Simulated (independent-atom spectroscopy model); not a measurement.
V₂CdO₆: electron backscattering and penetration

Material: V₂CdO₆, density 4.768 g/cm³ (from a cell in the Crystallography Open Database). Monte Carlo simulation with 6000 electron tracks, free-atom Dirac elastic cross sections and the Joy-Luo stopping power; no straggling, secondaries or channelling.

Input settings:

```yaml
task: "sem"
elements: ["V", "Cd", "O"]
counts: [2, 1, 6]
density: 4.768   # g/cm^3
beam_energy: [15, 25, 30]   # keV
tilt: 30   # deg
```

Beam tilt 30° from the normal.

```
beam (keV)  backscatter coefficient  mean exit energy / beam energy  depth holding 99 % of tracks (nm)  median deposition depth (nm)  radius holding 90 % of exits (nm)
        15                     0.31                            0.68                               1100                           350                                690
        25                     0.31                            0.69                               2700                           840                               1600
        30                     0.31                            0.69                               3600                          1100                               2200
```

Run: 2.0 s of CPU time on 1 thread of Intel(R) Xeon(R) Processor @ 2.60GHz (shared host), peak memory 0.87 GiB.
